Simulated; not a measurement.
SrSi (Cmcm): electronic heat capacity and spin susceptibility from the density of states

These are results of DFT PBE, scalar-relativistic, plane waves, PAW, not measurements.

Cutoff 420 eV; k points 10×10×10 on the computed 4-atom cell (Γ-centred); Gaussian smearing, width 0.10 eV; no spin polarisation.

Relaxed cell: Cmcm, a = 4.816 Å, b = 11.381 Å, c = 4.048 Å, α = 90.00°, β = 90.00°, γ = 90.00°, 4 atoms in the primitive cell. Whether it is the stable form of this composition wasn't checked.

The density of states at the Fermi level is 1.386 states/eV in the cell of 4 atoms (2 formula units; both spins, tetrahedra on a 15×15×15 mesh).

Q: What Sommerfeld coefficient and Pauli susceptibility does this give?

A: Per formula unit N(E_F) = 0.693 states/eV. γ = (π²/3) k_B² N(E_F) N_A = 2.357 mJ/(mol K²) per state/eV, so γ = 1.6 mJ/(mol K²), a mole of formula units. χ_P = μ_B² N(E_F) N_A = 3.23×10⁻⁵ emu/mol per state/eV gives 2.2×10⁻⁵ emu/mol. This is the bare band result: a measured γ of the same phase is as a rule larger by a factor 1 + λ from phonons and spin fluctuations, the spin part of χ is larger by the Stoner factor, and a measured χ also holds orbital and core terms. N(E_F) at one energy is sensitive to the mesh where the density of states has sharp peaks.

Timing: the PBE single point behind this (4 atoms in its input) took 1.7 min of wall time on one thread (processor not recorded). The program was a development build.
